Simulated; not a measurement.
A first try at a ranking of polymorphs by energy of 2 structures of LaTe, using the program's Python interface.

`late_pm_3m.cif`
```cif
data_LaTe
_cell_length_a 3.936092
_cell_length_b 3.936092
_cell_length_c 3.936092
_cell_angle_alpha 90.00000
_cell_angle_beta 90.00000
_cell_angle_gamma 90.00000
_symmetry_space_group_name_H-M 'P 1'
_symmetry_Int_Tables_number 1
loop_
_symmetry_equiv_pos_as_xyz
'x, y, z'
loop_
_atom_site_label
_atom_site_type_symbol
_atom_site_fract_x
_atom_site_fract_y
_atom_site_fract_z
La1 La    0.000000    0.000000    0.000000
Te2 Te    0.500000    0.500000    0.500000
```

Contents of `late_fm_3m.vasp`:
```text
LaTe
1.0
   0.00000000    3.21800000    3.21800000
   3.21800000    0.00000000    3.21800000
   3.21800000    3.21800000    0.00000000
La Te
1 1
Direct
   0.00000000    0.00000000    0.00000000
   0.50000000    0.50000000    0.50000000
```

Script `late_polymorphs.py`:
```python
"""Polymorphs of LaTe, after relaxing atoms and volume at fixed cell shape."""

import warnings

import dft as az
from ase.io import read
import numpy as np
import pandas as pd
import spglib


def ground_state(name, crystal):
    calc = (
        crystal.calculation()
        .functional(az.Functional.PBESOL)
        .basis(550)
        .kpoints(spacing=0.27)
        .occupations("cold", width=0.05)
        .stress()
        .band_table()
    )
    calc = calc.relax(force_tolerance=0.01, max_steps=30, fix_cell=["shape"])
    return calc.run(nproc=4, threads=1, backend="cpu")


def pressure_gpa(outcome):
    return float(np.trace(outcome.report["stress_gpa"]) / 3)


def volume_per_atom(outcome):
    return abs(np.linalg.det(outcome.lattice.cell_ang)) / len(outcome.lattice.sites)


def space_group(outcome):
    sites = outcome.report["lattice"]["sites"]
    kinds = sorted({site["symbol"] for site in sites})
    cell = (outcome.lattice.cell_ang, [site["position_frac"] for site in sites], [kinds.index(site["symbol"]) for site in sites])
    return spglib.get_spacegroup(cell, symprec=0.01)

warnings.simplefilter("ignore", az.DeckWarning)

phases = {}
atoms = read("late_pm_3m.cif")
pm_3m = az.Crystal.from_ase(atoms)
phases["Pm-3m"] = pm_3m
atoms = read("late_fm_3m.vasp", format="vasp")
fm_3m = az.Crystal.from_ase(atoms)
phases["Fm-3m"] = fm_3m

done = {}
for name, crystal in phases.items():
    try:
        done[name] = ground_state(name, crystal)
    except az.NonConvergedError as error:
        print(name, "did not converge:", str(error)[:120])

energy = {name: o.report["energy_sigma0_ev"] / len(o.lattice.sites) for name, o in done.items()}
lowest = min(energy.values())
rows = [(name, len(o.lattice.sites), 1000 * (energy[name] - lowest), pressure_gpa(o), volume_per_atom(o), space_group(o)) for name, o in done.items()]
rows.sort(key=lambda row: row[2])
print(pd.DataFrame(rows, columns=["phase", "atoms", "dE (meV/atom)", "P (GPa)", "V (A^3/atom)", "space group"]).round(4).to_string(index=False))
```

```console
$ python late_polymorphs.py
Traceback (most recent call last):
  File "late_polymorphs.py", line 53, in <module>
    done[name] = ground_state(name, crystal)
                 ~~~~~~~~~~~~^^^^^^^^^^^^^^^
  File "late_polymorphs.py", line 23, in ground_state
    return calc.run(nproc=4, threads=1, backend="cpu")
           ~~~~~~~~^^^^^^^^^^^^^^^^^^^^^^^^^^^^^^^^^^^
TypeError: Calculation.run() got an unexpected keyword argument 'nproc'
```

Find the fault and give the corrected script.

The fault: run() has no such keyword. Mended:

```diff
--- before
+++ after
@@ -22,3 +22,3 @@
     calc = calc.relax(force_tolerance=0.01, max_steps=30, fix_cell=["shape"])
-    return calc.run(nproc=4, threads=1, backend="cpu")
+    return calc.run(threads=1, backend="cpu")
```

The mended script runs so:

```console
$ python late_polymorphs.py
phase  atoms  dE (meV/atom)  P (GPa)  V (A^3/atom) space group
Fm-3m      2         0.0000  -0.0372       32.6456 Fm-3m (225)
Pm-3m      2        95.3354  -0.0033       29.0848 Pm-3m (221)
```

Notes:
- For the metals among these phases the mesh is modest: differences between phases can be off by up to 40 meV an atom.
- Atoms and volume are relaxed with the cell's shape held, which in cells of lower than cubic symmetry can hide stresses and shift volumes.
- Pressure is positive in compression.
- The cells come from databases of deposited and of computed structures, and not all need be stable phases.
- The ranking holds among these structures alone, at zero temperature; the ground state may be another structure. Differences under about 40 meV an atom lie within the error of mesh and functional.
- Run time: 18 s on 1 thread of Arm Neoverse V2, on a shared host, peak memory 0.56 GiB.

(Lines on the test bed's own set-up are left out of the output.)
